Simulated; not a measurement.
**Two states of BaMnO3**

```
O Ba Mn
1.0
     5.65007    0.00000    4.77338
    -2.82504    4.89311    0.00000
     5.65007    0.00000   -4.77338
O Ba Mn
12 4 4
Direct
  0.19975 0.29900 0.94975
  0.69975 0.29900 0.44975
  0.30025 0.14950 0.55025
  0.80025 0.14950 0.05025
  0.47550 0.85050 0.22550
  0.97550 0.85050 0.72550
  0.30025 0.70100 0.55025
  0.80025 0.70100 0.05025
  0.19975 0.85050 0.94975
  0.69975 0.85050 0.44975
  0.02450 0.14950 0.27450
  0.52450 0.14950 0.77450
  0.04165 0.66670 0.29165
  0.54165 0.66670 0.79165
  0.45830 0.33330 0.20830
  0.95830 0.33330 0.70830
  0.00000 0.00000 0.00000
  0.50000 0.00000 0.50000
  0.25000 0.00000 0.75000
  0.75000 0.00000 0.25000
```

Method: PBE, with U = 6.73 eV and J = 0.55 eV on Mn d (atomic projectors); PAW, plane waves to 420 eV, 3×4×3 (shifted by 0, 0.5, 0 steps) mesh, fermi-dirac occupations (width 0.1 eV), atoms fixed.

State A: Mn17 down, Mn18 down, Mn19 up, Mn20 up (collinear spin). State B: Mn17 up, Mn18 up, Mn19 up, Mn20 down (collinear spin).

Compare the two self-consistent states.

State A is lower by 9.4 meV an atom at zero smearing.

```
state  free energy (meV/atom)  largest moment in a small sphere (μB)  net moment (μB/cell)  gap on mesh (eV)  pressure (GPa)  largest force (eV/Å)
    A                     0.0                                   2.60                  0.00              2.64            11.5                  0.93
    B                     9.4                                   2.67                  6.00              2.43            12.0                  0.96
```

Origin: a database entry at a rescaled volume. Caveats: an odd or shifted mesh can miss the band edges, so this level's true gap may be smaller; atoms or cell far from equilibrium.

Time and hardware: of two timed runs behind this (inputs of 20 atoms), the shorter took 51 s of wall time and the longer 58 s, on 4 threads (processor not recorded). The program was a development build.
